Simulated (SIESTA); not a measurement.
The system is TiO2 (Anatase).

```
Ti O
1.0
    -1.89210    1.89210    4.75730
     1.89210   -1.89210    4.75730
     1.89210    1.89210   -4.75730
Ti O
2 4
Cartesian
  0.0000 1.8921 2.3786
  0.0000 0.0000 0.0000
  0.0000 0.0000 7.5346
  0.0000 1.8921 0.3987
  0.0000 1.8921 4.3586
  0.0000 0.0000 1.9800
```

Base run:

```yaml
Program: SIESTA 5.4.2
Functional: PBE
Potentials_or_basis: PseudoDojo 0.4 standard (PBE files)
Basis: DZ (energy shift 0.05 Ry)
Grid_cutoff: 800 Ry
Energy_shift: 0.05 Ry
k_mesh: 7 × 7 × 7
Occupations: fermi-dirac, width 0.05 eV
Spin: no spin polarisation
```

Its results: band gap on the k mesh 2.18 eV, indirect (least direct gap 2.40 eV); pressure -50.3 GPa; largest force 0.885 eV/Å.

Q: The run is repeated on the same cell with these changes: basis from DZ (energy shift 0.05 Ry) to SZP (energy shift 0.002 Ry); energy shift from 0.05 Ry to 0.002 Ry. What comes out?

A: Band gap on the k mesh 1.78 eV, indirect (least direct gap 2.11 eV); pressure 9.1 GPa; largest force 0.196 eV/Å.

Caveats: the basis of atomic orbitals isn't converged, which shifts pressures, moduli and gaps; the basis has no polarisation orbitals (some runs); semicore shells carry a single zeta, which can move pressures by several GPa and volumes by a few percent (some runs); the pressure on the cell as given is tens of GPa (some runs).

Cost: of two timed runs behind this (PBE band structure; inputs of 6 atoms), the shorter took 17 s of wall time and the longer 2 min, on one thread of Arm Neoverse V1. The hosts were shared with other jobs, which can slow a run.
